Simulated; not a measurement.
## Bands of BaO2

```
CELL_PARAMETERS angstrom
-1.90080 1.90080 3.38930
1.90080 -1.90080 3.38930
1.90080 1.90080 -3.38930
ATOMIC_POSITIONS crystal
Ba 0.00000 0.00000 0.00000
O 0.39070 0.39070 0.00000
O 0.60930 0.60930 0.00000
```

Atom numbers follow the list: Ba1, O2, O3.

The conventional cell has a = 3.802 Å, b = 3.802 Å, c = 6.779 Å, α = 90.00°, β = 90.00°, γ = 90.00°. Ba (atom 1) has 10 O at 2.65 to 2.79 Å as nearest neighbours. O (atom 2) has 1 O at 1.48 Å as nearest neighbours.

The cell is COD entry 2001842, as deposited and not checked against the literature; nothing was relaxed.

Spin–orbit coupling is left out, though it moves levels of the heavy atoms by tenths of an eV or more.

The calculation used DFT, PBE, all-electron LAPW, scalar-relativistic.

Settings: a Γ-centred 10×10×10 k mesh, Fermi–Dirac smearing of 0.01 eV, basis error target 1 meV/atom, no spin polarisation.

Points in fractions of the reciprocal vectors of this cell: Γ (0, 0, 0), X (0, 0, 0.5), P (0.25, 0.25, 0.25), N (0, 0.5, 0), M (0.5, 0.5, -0.5), S (0.329, 0.671, -0.329), S0 (-0.329, 0.329, 0.329). The path joins them by straight lines in the order Γ–X–P–N–Γ–M–S–S0–Γ; legs that retrace an earlier one aren't tabulated. Energies are in eV from the top of the valence band.

Q: Metal or insulator at this level of theory?

A: An insulator or semiconductor: gap 2.26 eV, direct at M (0.5, 0.5, -0.5).

Q: Tabulate bands 23 to 30, counted from the lowest band of the run, along the path.

A: 
```csv
k (1/Å),point,band 23,band 24,band 25,band 26,band 27,band 28,band 29,band 30
0.00,Γ,-6.30,-3.52,-3.52,-1.16,-1.16,3.43,4.77,5.14
0.29,,-6.22,-4.13,-3.49,-1.35,-0.86,4.10,5.10,5.52
0.58,,-6.02,-4.50,-3.37,-1.75,-0.32,4.98,5.84,6.47
0.88,,-5.81,-3.76,-3.21,-2.12,-0.17,4.88,6.45,6.83
1.17,X,-5.71,-3.19,-3.13,-2.26,-0.24,4.84,6.42,6.67
1.28,,-5.59,-3.19,-3.16,-2.16,-0.31,4.62,6.42,6.68
1.40,,-5.30,-3.21,-3.20,-1.91,-0.51,4.15,6.42,6.69
1.52,,-5.01,-3.23,-3.23,-1.57,-0.82,3.73,6.45,6.70
1.63,P,-4.89,-3.24,-3.24,-1.19,-1.19,3.56,6.52,6.52
1.84,,-4.90,-3.43,-3.41,-1.10,-1.10,3.52,6.30,6.56
2.05,,-4.91,-3.89,-3.88,-0.86,-0.84,3.41,5.77,6.73
2.25,,-4.92,-4.45,-4.38,-0.60,-0.53,3.26,5.26,6.38
2.46,N,-4.93,-4.72,-4.58,-0.49,-0.39,3.19,5.07,6.11
2.70,,-5.14,-4.55,-4.44,-0.63,-0.51,3.45,5.07,5.87
2.93,,-5.62,-4.17,-4.08,-0.90,-0.79,4.07,4.40,6.20
3.17,,-6.10,-3.73,-3.69,-1.10,-1.06,3.70,4.76,5.30
3.41,Γ,-6.30,-3.52,-3.52,-1.16,-1.16,3.43,4.77,5.14
3.64,,-5.73,-3.54,-3.54,-0.97,-0.97,3.20,4.13,4.94
3.87,,-4.97,-3.54,-3.54,-0.53,-0.53,2.75,3.30,5.34
4.10,,-5.04,-3.51,-3.51,-0.14,-0.14,2.39,3.74,5.86
4.33,M,-5.33,-3.49,-3.49,0.00,0.00,2.26,4.36,6.06
4.47,,-5.35,-3.58,-3.57,-0.02,-0.01,2.44,4.37,6.24
4.62,,-5.39,-3.82,-3.77,-0.07,-0.05,2.93,4.40,6.72
4.76,,-5.46,-4.12,-4.04,-0.16,-0.11,3.67,4.46,6.09
4.90,S,-5.56,-4.40,-4.30,-0.30,-0.21,4.52,4.54,5.67
5.17,,-5.27,-4.61,-4.50,-0.44,-0.33,3.81,5.12,5.68
5.43,,-4.93,-4.72,-4.58,-0.49,-0.39,3.19,5.07,6.11
5.70,,-5.27,-4.61,-4.50,-0.44,-0.33,3.81,5.12,5.68
5.96,S0,-5.56,-4.40,-4.30,-0.30,-0.21,4.52,4.54,5.67
6.23,,-5.80,-4.65,-4.55,-0.66,-0.49,4.71,5.47,5.80
6.51,,-6.05,-4.41,-4.31,-0.98,-0.81,4.96,5.22,5.93
6.78,,-6.23,-3.85,-3.79,-1.13,-1.07,3.99,5.10,5.57
7.05,Γ,-6.30,-3.52,-3.52,-1.16,-1.16,3.43,4.77,5.14
```

Kohn–Sham gaps of semilocal functionals usually fall short of measured ones.

Time and hardware: the run behind this (3 atoms in its input) needed 2.7 min of wall time on one thread (processor not recorded). The program was a development build.
